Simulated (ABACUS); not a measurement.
# TaRu under changes of volume

One of the cells (15.794 Å³/atom); the others are scaled copies at fixed shape and fractional positions:

```
Ta Ru
1.0
     3.05300    0.00000    0.00000
     0.00000    3.05300    0.00000
     0.00000    0.00000    3.38900
Ta Ru
1 1
Cartesian
  1.5265 1.5265 1.6945
  0.0000 0.0000 0.0000
```

```yaml
Program: ABACUS 3.10.1
Functional: PBE
Potentials_or_basis: PseudoDojo NC SR 0.4.1 PBE standard
Cutoff: 1143 eV
Density_cutoff: 4572 eV
Basis: plane waves
k_mesh: 9 × 9 × 8
Occupations: fermi-dirac, width 0.05 eV
Spin: no spin polarisation
```

| volume (Å³/atom) | energy over the lowest point (meV/atom) | pressure (GPa) |
| --- | --- | --- |
| 14.846 | 75.06 | 22.3 |
| 15.162 | 38.04 | 15.4 |
| 15.478 | ? | ? |
| 15.794 | 1.74 | 3.4 |
| 16.110 | 0.00 | -1.6 |
| 16.426 | 7.77 | -6.2 |
| 16.742 | 24.12 | -10.3 |

Task: What does the run at 15.478 Å³/atom give?

Result: Energy over the lowest point 14.04 meV/atom; pressure 9.1 GPa.

Worked out: A Birch-Murnaghan fit of order 3 (a polynomial in V^(-2/3)) to the other rows has its minimum at 16.01 Å³/atom with B0 = V·E''(V) = 253 GPa and B' = 4.3 at fixed shape and positions, which overstates the stiffness. It gives 14.03 meV/atom at 15.478 Å³/atom, against the run's 14.04, and -dE/dV = 9.1 GPa, against 9.1.

Energies are extrapolated to zero smearing.

Time and hardware: 7 timed runs behind this (PBE equation of state; inputs of 2 atoms) needed 9.3 to 11 s of wall time each (median 9.9 s), on 4 MPI ranks of Intel Xeon 6975P-C (Granite Rapids). Launch command: `OMP_NUM_THREADS=1 mpirun -np 4 abacus > log`. The hosts were shared, so the times are rough.
